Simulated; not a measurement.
## ZrIr: pressure against volume per atom

Results calculated with an electronic-structure code, not measured. Periodic Kohn-Sham DFT of a crystal at fixed atoms; pressure and stress are positive in compression; the energy is the free energy less that of spherical unpolarised free atoms; site moments are those in the method's own spheres, positive along +z.

Cell of the first row (space group Pm-3m, No. 221):
```
ZrIr
1.0
      3.2618     0.0000     0.0000
      0.0000     3.2618     0.0000
      0.0000     0.0000     3.2618
Zr Ir
1 1
Direct
  0.50000 0.50000 0.50000
  0.00000 0.00000 0.00000
```

Settings of every row: method frozen-core PAW; functional PBE; relativity scalar; k mesh 10x10x10; filling fermi-dirac; smearing width 0.05 eV; wave cutoff 420 eV; paw set soft_2.

Atom start moment: 0 on all atoms.

Limits: no spin-orbit coupling on heavy atoms.

| row | volume per atom (Å³) | pressure (GPa) |
| --- | --- | --- |
| 1 | 17.351 | 8.236 |
| 2 | 17.808 | 2.692 |
| 3 | 18.264 | ? |
| 4 | 18.721 | -6.384 |
| 5 | 19.177 | -10.079 |

Question: what pressure should row 3 give?

Worked fit of pressure. Take u = (V_r/V)^(2/3) − 1 with V_r = 18.264 Å³ an atom, which is twice the finite (Eulerian) strain; such expansions in the strain, on which the Birch-Murnaghan equation of state is built, carry the rest volume and the bulk modulus. The shown rows have u = 0.03478, 0.017, -0.01634, -0.032. Least squares give pressure = −2.147 + 272.064 × u + 758.91 × u² GPa; a straight line predicts inner rows, each left out in turn, worse (root mean square 0.49 against 0.014 GPa). The rows lie off it by 0.003, -0.005, 0.006, -0.003 (root mean square 0.0044 GPa). The pressure vanishes at u = 0.0077, or V = 18.05 Å³ an atom, and there the bulk modulus at fixed shape and fractions is B = −V dP/dV = (2/3)(1 + u) dP/du = 191 GPa. The withheld row has u = 0, so the fit gives −2.147 + 272.064 × (0) + 758.91 × (0)² = -2.147 GPa.

The calculation gave -2.154 GPa. The fit lies 0.007 GPa (0.038 % of the column's range) above it; its largest miss of a shown row is 0.006 GPa.

Cost: 5 timed runs behind this (inputs of 2 atoms) took 4 to 15 s of wall time each (median 4.4 s), on one thread (processor not recorded). The program was a development build.
